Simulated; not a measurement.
## A run on InGaP$_{2}$ that went wrong

Someone meant to compute InGaP$_{2}$ with PBEsol, plane waves and PAW and wrote this input.

```yaml
crystal:
  lattice:
    - [2.0273717651, 1.1705036343, 6.6343427726]
    - [-2.0273717651, 1.1705036343, 6.6343427726]
    - [0.0, -2.3410072687, 6.6343427726]
  atoms:
    - { symbol: In, position: [0.500247, 0.500247, 0.500247] }
    - { symbol: Ga, position: [0.000219, 0.000219, 0.000219] }
    - { symbol: P, position: [0.119575, 0.119575, 0.119575] }
    - { symbol: P, position: [0.629958, 0.629958, 0.629958] }
basis:
  ecutwfc: 420
kpoints:
  mp_grid: { grid: [12, 12, 12] }
hamiltonian:
  xc: pbesol
  hubbard: { sites: [{ species: Fe, l: d, u_eff: 4.0 }] }
scf:
  occupations: { method: gaussian, width: 0.02 }
output:
  forces: true
  stress: true
  eigenvalues: true
```

Command:

```bash
dft run input.yaml --threads 1 --pin off --max-ram 2560MiB --backend cpu --events-out ev --progress --plain --runs-dir out
```

The program printed:

```text
Error: inconsistent input (hamiltonian.hubbard.sites[].species, crystal.atoms): hamiltonian.hubbard: Fe is not a species of this cell
```

Problem. Name the fault and the cure.

Solution. The fault is a Hubbard U on a species that isn't in the cell. The entry names no atom of the cell. The cure is the entry removed.

Mended input, as a difference:

```diff
 hamiltonian:
-  hubbard: { sites: [{ species: Fe, l: d, u_eff: 4.0 }] }
```

The mended run converges, with a pressure of -2.60 GPa, a largest force of 0.057 eV/Å, a gap on the mesh of 0.48 eV.

The mended run took 27 s on 1 thread of Intel(R) Xeon(R) 6975P-C (Granite Rapids), on a shared host, peak memory 0.61 GiB.